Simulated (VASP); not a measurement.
Ti2AlN:

```
Ti Al N
1.0
     2.98003    0.00000    0.00000
    -1.49002    2.58078    0.00000
     0.00000    0.00000   13.62440
Ti Al N
4 2 2
Cartesian
  0.0000 1.7205 1.1696
  1.4900 0.8603 7.9818
  1.4900 0.8603 12.4548
  0.0000 1.7205 5.6426
  0.0000 1.7205 10.2183
  1.4900 0.8603 3.4061
  0.0000 0.0000 0.0000
  0.0000 0.0000 6.8122
```

The cell comes from a database or a generator and needn't be the stable form of this composition.

```yaml
Program: VASP 6.6.1
Task: relaxation of cell and atoms
Functional: PBE
Dispersion: D3(BJ)
Potentials_or_basis: VASP PAW PBE potentials, release 64 (Ti_sv, Al, N)
Cutoff: 600 eV
k_mesh: 15 × 15 × 3
Occupations: methfessel-paxton, width 0.1 eV
Spin: no spin polarisation
```

At the start: pressure -4.2 GPa; volume 13.10 Å³/atom.

**Question.** Where does the relaxation end?

**Answer.** Over 5 steps the energy falls by 4.6 meV/atom and the volume is 12.76 Å³/atom (-2.6 %); space group P6_3/mmc (No. 194, to 0.05 Å).

The path:
```tsv
step	energy change (eV)	largest force (eV/Å)	pressure (GPa)	volume (Å³)
1	0.0000	0.0656	-4.24	104.78
2	0.0143	0.4808	5.45	99.61
3	-0.0332	0.1747	-0.07	102.38
4	-0.0364	0.0234	-0.05	102.13
5	-0.0365	0.0083	0.00	102.08
```

Final structure:
```xyz
8
Lattice="2.9575 0.0000 0.0000 -1.4788 2.5613 0.0000 0.0000 0.0000 13.4752" Properties=species:S:1:pos:R:3 pbc="T T T"
Ti    0.0000    1.7075    1.1643
Ti    1.4788    0.8538    7.9019
Ti    1.4788    0.8538   12.3109
Ti    0.0000    1.7075    5.5733
Al    0.0000    1.7075   10.1064
Al    1.4788    0.8538    3.3688
N     0.0000    0.0000    0.0000
N     0.0000    0.0000    6.7376
```

Caveat: pairwise dispersion overbinds metals, which lowers pressure and volume.

The PBE+D3(BJ) cell relaxation behind this (8 atoms in its input) took 5.2 min on 2 MPI ranks of AMD EPYC 9R45 (Zen 5). The command was `mpirun -np 2 vasp_std > vasp.out`. The host was shared with other jobs, which can slow a run.
